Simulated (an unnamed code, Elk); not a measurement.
BaS: how strain makes field gradients

```yaml
crystal:
  lattice:
    - [0.00000, 3.19375, 3.19375]
    - [3.19375, 0.00000, 3.19375]
    - [3.19375, 3.19375, 0.00000]
  atoms:
    - { symbol: Ba, position: [0.00000, 0.00000, 0.00000] }
    - { symbol: S, position: [0.50000, 0.50000, 0.50000] }
```

Atom numbers follow the list: Ba1, S2.

Conventional cell: a = 6.388 Å, b = 6.388 Å, c = 6.388 Å, α = 90.00°, β = 90.00°, γ = 90.00°. Around Ba (atom 1) lie 6 S at 3.19 Å. Around S (atom 2) lie 6 Ba at 3.19 Å.

The cell is COD entry 9008600, as deposited and not checked against the literature; nothing was relaxed.

Method: Elk 11.2.3 with local patches, DFT, PBE, all-electron APW+lo, Dirac cores, scalar-relativistic bands.

Settings: a Γ-centred 7×7×7 k mesh, Fermi–Dirac smearing of 0.0136 eV, R·Kmax = 8 on the mean sphere radius, lmax = 10, no spin polarisation; local orbitals for empty d or f shells were added to the species files; the unnamed code's LAPW agrees with Elk's plain run of this crystal within 0.15 eV in the gap (where the two part, Elk's levels and gaps are left out).

The strain is applied along the Cartesian axes of the cell as listed (γ is the engineering shear, twice εxy = εyz = εzx). Fractional coordinates are held (clamped ions).

The columns are Cartesian components of the electric field gradient at the nuclei, in 10²¹ V/m².

No spin–orbit coupling: at heavy atoms the gradients can be off by tens of per cent for that reason.

Only quantities that a quadratic follows smoothly over the whole series are listed; rougher ones are left out.

```tsv
γ	Vxy at Ba1	Vxy at S2
-0.0300	1.03	-0.19
-0.0100	0.35	-0.07
0.0000	0.00	0.00
0.0200	-0.70	0.15
0.0300	-1.06	0.23
```

Task: Fit the series and give the gradient–strain slopes.

Result: Least-squares fits y = p0 + p1 x + p2 x² to the rows give Vxy at Ba1: p1 = -34.8, p2 = -19; Vxy at S2: p1 = 7.02, p2 = 23. The slopes p1 are in 10²¹ V/m² per unit strain, for clamped ions.

Task: One run, at γ = -0.0200, is withheld. Predict its row.

Result: The fits give 0.69, -0.13; the run gave 0.70, -0.13.

Wall times with 2 atoms in the input: unnamed code, 15 s. They ran on one thread of various Arm Neoverse and Intel Xeon processors. The hosts were shared with other jobs. The unnamed code was a development build.
